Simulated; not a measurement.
Runs of the program on PbO2. The structure is cubic, space group Fm-3m (No. 225). Conventional cell: a = 5.404 Å, b = 5.404 Å, c = 5.404 Å, α = 90.00°, β = 90.00°, γ = 90.00°. Pb (site symmetry m-3m) has 8 O at 2.34 Å as nearest neighbours. O (site symmetry -43m) has 4 Pb at 2.34 Å as nearest neighbours. The cell comes from a database or a generator and needn't be the stable form of this composition.

| task | level | cutoff (eV) | smearing | basis error allowed | pressure (GPa) | V0 of scaled cells (Å³/atom) | B0 (GPa) |
| --- | --- | --- | --- | --- | --- | --- | --- |
| density of states | PBEsol+D3(BJ) | 339 | tetrahedron | 0.0005 eV/atom | -8.5 | - | - |
| band structure | LDA | 291 | fermi-dirac 0.05 eV | 0.002 eV/atom | -10.0 | - | - |
| equation of state | PBEsol | - | fermi-dirac 0.05 eV | 0.002 eV/atom | - | (b) | 155 |
| band structure | PBEsol | 291 | fermi-dirac 0.05 eV | 0.002 eV/atom | (a) | - | - |
| equation of state | r2SCAN | - | fermi-dirac 0.05 eV | 0.002 eV/atom | - | 12.54 | 157 |
| band structure | r2SCAN | 291 | fermi-dirac 0.05 eV | 0.002 eV/atom | -6.7 | - | - |

Alike in all rows: potentials or basis all-electron LAPW, scalar-relativistic; no spin polarisation; cell as given; k mesh 9 × 9 × 9.

Problem. Fill in the values left out.

Solution. (a) -5.7; (b) 12.63.

Caveats: the program warned that the printed levels may be off, so bands, gaps and densities of states are rough (some runs); pairwise dispersion overbinds metals, which lowers pressure and volume (some runs).

Not every run made on this cell is shown here.

Cost: 6 timed runs behind this (inputs of 3 atoms) took 11 to 61 s of wall time each (median 13 s), on 2 threads of various Arm Neoverse and Intel Xeon processors. Of these: LDA band structure, 11 s; PBEsol band structure, 13 s; r2SCAN band structure, 13 s; PBEsol equation of state, 50 s; r2SCAN equation of state, 61 s. Each time covers all that its run computed. The hosts were shared with other jobs. The program was a development build.
